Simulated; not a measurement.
CrWN2:

```
W Cr N
1.0
     1.42846    0.82472    5.32955
    -1.42846    0.82472    5.32955
     0.00000   -1.64944    5.32955
W Cr N
1 1 2
Direct
  0.00161 0.00161 0.00161
  0.16791 0.16791 0.16791
  0.75263 0.75263 0.75263
  0.58305 0.58305 0.58305
```

The cell comes from a database or a generator and needn't be the stable form of this composition.

Alike in all runs: program unnamed; functional PBE; potentials or basis built-in PAW; cutoff 420 eV (not typed: the program's choice for these potentials); k mesh 11 × 11 × 11; occupations fermi-dirac, width 0.05 eV.

The same cell was started in several ways:

```tsv
start	free energy over the lowest (meV/atom)	net moment (μB)	site or absolute moments (μB)	gap
no spin polarisation	9.4	-	-	none (metal or under the smearing width)
collinear spin, random start of up to 1.42 μB	0.0	-1.81	W -0.03; Cr -1.53; N +0.00, -0.01	none (metal or under the smearing width)
collinear spin, ferromagnetic start of up to 3 μB	0.0	1.81	W +0.03; Cr +1.53; N -0.00, +0.01	none (metal or under the smearing width)
```

Allowing spin polarisation gains 9 meV/atom. A still lower state may exist.

Caveats: a cell with one magnetic atom can't hold antiferromagnetic order, which such compounds often take (some runs).

Timing: 3 timed runs behind this (PBE single point; inputs of 4 atoms) took 8 to 37 s of wall time each, on 2 threads of Arm Neoverse V1. Launch command: `dft run input.yaml --threads 2 --pin off --max-ram 5632MiB --backend cpu --events-out ev --progress --plain --runs-dir out`. The hosts were shared with other jobs. The program was a development build.
